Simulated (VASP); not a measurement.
The system is YSi2Os2.

```
Os Y Si
1.0
    -2.06770    2.06770    4.84540
     2.06770   -2.06770    4.84540
     2.06770    2.06770   -4.84540
Os Y Si
2 1 2
Cartesian
  2.0677 0.0000 2.4227
  0.0000 2.0677 2.4227
  0.0000 0.0000 0.0000
  0.0000 0.0000 6.0567
  0.0000 0.0000 3.6340
```

- Program: VASP 6.6.1
- Task: relaxation of cell and atoms
- Functional: r2SCAN
- Dispersion: D4
- Potentials or basis: VASP PAW PBE potentials, release 64 (Os, Y_sv, Si)
- Cutoff: 600 eV
- k mesh: 9 × 9 × 9
- Occupations: methfessel-paxton, width 0.1 eV
- Spin: no spin polarisation

At the start: pressure -1.1 GPa; volume 16.57 Å³/atom.

Q: Where does the relaxation end?

A: Over 6 steps the energy falls by 5.4 meV/atom and the volume is 16.60 Å³/atom (+0.2 %); space group I4/mmm (No. 139, to 0.05 Å).

The path:
| step | energy change (eV) | largest force (eV/Å) | pressure (GPa) | volume (Å³) |
| --- | --- | --- | --- | --- |
| 1 | 0.0000 | 0.5787 | -1.07 | 82.86 |
| 2 | -0.0074 | 0.0855 | 3.49 | 81.55 |
| 3 | -0.0131 | 0.1813 | 1.64 | 82.06 |
| 4 | -0.0261 | 0.0233 | 0.11 | 82.95 |
| 5 | -0.0263 | 0.0497 | -0.11 | 83.08 |
| 6 | -0.0270 | 0.0042 | -0.05 | 83.01 |

Final structure:
```yaml
crystal:
  lattice:
    - [-2.08181, 2.08181, 4.78813]
    - [2.08181, -2.08181, 4.78813]
    - [2.08181, 2.08181, -4.78813]
  atoms:
    - { symbol: Os, position: [0.25000, 0.75000, 0.50000] }
    - { symbol: Os, position: [0.75000, 0.25000, 0.50000] }
    - { symbol: Y, position: [0.00000, 0.00000, 0.00000] }
    - { symbol: Si, position: [0.62929, 0.62929, 0.00000] }
    - { symbol: Si, position: [0.37071, 0.37071, 0.00000] }
```

Caveat: the PAW data sets were made with another functional, which shifts forces and pressure a little; pairwise dispersion overbinds metals, which lowers pressure and volume.

The r2SCAN+D4 cell relaxation behind this (5 atoms in its input) took 35 min of wall time on one MPI rank of Intel Xeon 6975P-C (Granite Rapids). The command was `mpirun -np 1 vasp_std > vasp.out`. The host was shared, so the time is rough.
